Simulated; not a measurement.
Input and command of a plane-wave DFT calculation:

```yaml
crystal:
  lattice:
    - [5.779, 0.0, 0.0]
    - [0.0, 6.197, 0.0]
    - [0.0, 0.0, 2.914]
  atoms:
    - { symbol: Ge, position: [0.17, 0.625, 0.0] }
    - { symbol: Ge, position: [0.83, 0.375, 0.0] }
    - { symbol: Ge, position: [0.33, 0.125, 0.5] }
    - { symbol: Ge, position: [0.67, 0.875, 0.5] }
    - { symbol: Pt, position: [0.0, 0.0, 0.0] }
    - { symbol: Pt, position: [0.5, 0.5, 0.5] }
basis:
  ecutwfc: 420
kpoints:
  mp_grid: { grid: [6, 6, 12] }
hamiltonian:
  xc: pbe
scf:
  occupations: { method: gaussian, width: 0.1 }
output:
  forces: true
  stress: true
  eigenvalues: true
  write_density: true
  write_potential: true
  elf: true
  volumetric_format: npy
relax:
  adjacent_minimum: "off"
  f_tol: 0.005
  max_steps: 80
  cell: { stress_tol: 0.05 }
```

```bash
dft run input.yaml --threads 1 --pin off --max-ram 2560MiB --backend cpu --events-out ev --progress --plain --runs-dir out
```

Processor: AMD EPYC 9R45 96-Core Processor (Zen 5), 1 thread, on a host shared with other jobs.

Q: How long does it run, and how much memory does it take?

A: About 110 s on 1 thread of AMD EPYC 9R45 96-Core Processor (Zen 5) (shared host), peak memory 0.79 GiB. It solves 56 bands at 112 k points (the mesh reduced by the symmetry that the task leaves, which can be less than the crystal's) with about 2109 plane waves (on the last cell), in 46 SCF iterations over 7 ionic steps.
